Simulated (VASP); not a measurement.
Runs of VASP 6.6.1 on Mn3B4. Symmetry: Pm-3m, No. 221, cubic system. Conventional cell: a = 4.230 Å, b = 4.230 Å, c = 4.230 Å, α = 90.00°, β = 90.00°, γ = 90.00°. Around Mn (site symmetry 4/mmm) lie 6 B at 2.12 Å. Around B (site symmetry 4/mmm) lie 4 Mn at 2.12 Å. B (site symmetry m-3m) has 6 Mn at 2.12 Å as nearest neighbours. The cell was built by a generator and needn't be a form met in nature.

| task | cell | k mesh | smearing | mesh quality | gap on the mesh (eV) | pressure (GPa) | moment (μB) | relaxed volume (Å³/atom) | largest force (eV/Å) |
| --- | --- | --- | --- | --- | --- | --- | --- | --- | --- |
| relaxation of cell and atoms | relaxed | 4 × 4 × 4 | gaussian 0.15 eV | coarse | none | 0.1 | (a) | 9.47 | - |
| relaxation of cell and atoms | relaxed | 7 × 7 × 7 | gaussian 0.15 eV | not flagged | none | 0.1 | 4.49 | (b) | 0.05 |
| single point | Immm, 8.24 Å³/atom | 9 × 9 × 9 | gaussian 0.05 eV | not flagged | none | 1.6 | (c) | - | 6.07 |
| relaxation of cell and atoms | relaxed | 5 × 5 × 3 | gaussian 0.15 eV | coarse | none | -0.8 | 1.04 | - | - |

Alike in all rows: level PBE; potentials or basis VASP PAW PBE potentials, release 64 (Mn_pv, B); spin collinear, ferromagnetic start; cutoff (eV) 520.

Question: Fill in the values left out.

Answer: (a) 1.36; (b) 8.28; (c) 6.17.

Caveats: some runs use coarse meshes; the moment fell far below its start of 4 μB, so a state of higher moment may lie lower in energy (some runs); forces of over 1 eV/Å show positions far from the minimum, so gaps and moduli don't describe the material at rest (some runs); the volume moved by over 15 % at a fixed basis, so the end points are rough (some runs).

A gap of «none» marks a metal or a gap under the smearing width.

Wall time of the runs with 7 atoms in the input: PBE cell relaxation (3 runs), 22 s to 11 min each; PBE single point, 6.6 min. They ran on 4 MPI ranks of Intel Xeon Platinum 8488C (Sapphire Rapids). Launch command: `mpirun -np 4 vasp_std > vasp.out`. The times give a sense of scale, and aren't a controlled comparison. The hosts were shared with other jobs, which can slow a run.
